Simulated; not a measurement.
TiNi:

```xyz
4
Lattice="2.8837 0.0000 0.0000 0.0000 4.1062 0.0000 -0.6446 0.0000 4.6227" Properties=species:S:1:pos:R:3 pbc="T T T"
Ni   -0.0011    3.0796    0.8080
Ni    2.2402    1.0266    3.8146
Ti    1.5161    1.0266    1.3017
Ti    0.7230    3.0796    3.3209
```

* Program: an electronic-structure code
* Task: single point
* Functional: PBEsol
* Potentials or basis: built-in PAW
* Cutoff: 420 eV (not typed: the program's choice for these potentials)
* k mesh: 9 × 7 × 6
* Occupations: fermi-dirac, width 0.05 eV
* Spin: collinear spin, ferromagnetic start
* Starting moments: [1.0, 1.0, 1.0, 1.0] μB

On this cell: pressure -5.8 GPa; largest force 0.143 eV/Å; net moment 0.00 μB per cell; band gap on the k mesh none (metal or under the smearing width).

The same run follows on a disturbed copy (atoms moved at random, drawn with an rms of 0.05 Å):

```
CELL_PARAMETERS angstrom
2.88370 0.00000 0.00000
0.00000 4.10620 0.00000
-0.64457 0.00000 4.62268
ATOMIC_POSITIONS crystal
Ni 0.06086 0.76018 0.17368
Ni 0.95831 0.24289 0.82993
Ti 0.57629 0.24495 0.27602
Ti 0.40386 0.74453 0.70962
```

What changes?

The energy (extrapolated to zero smearing) moves by +7.3 meV/atom; pressure -5.4 GPa; largest force 0.528 eV/Å; net moment 0.00 μB per cell; band gap on the k mesh none (metal or under the smearing width).

Forces on the atoms (eV/Å):
```
Ni  -0.314 -0.397 -0.152
Ni  -0.087  0.195 -0.180
Ti   0.256  0.174  0.071
Ti   0.144  0.028  0.260
```

Stress tensor (GPa, compression positive):
```
-3.93 -0.01 -1.11
-0.01 -6.90 -0.52
-1.11 -0.52 -5.31
```

Caveats: the PAW data sets come from PBE, with cores solved anew for the run's functional, which leaves a small shift of forces and pressure; the starting moments weren't kept.

Of two timed runs behind this (PBEsol single point; inputs of 4 atoms), the shorter took 26 s of wall time and the longer 84 s, on one thread of Intel Xeon at 2.3 GHz. Launch command: `dft run input.yaml --threads 1 --pin off --max-ram 3584MiB --backend cpu --events-out ev --progress --plain --runs-dir out`. The hosts were shared, so the times are rough. The program was a development build.
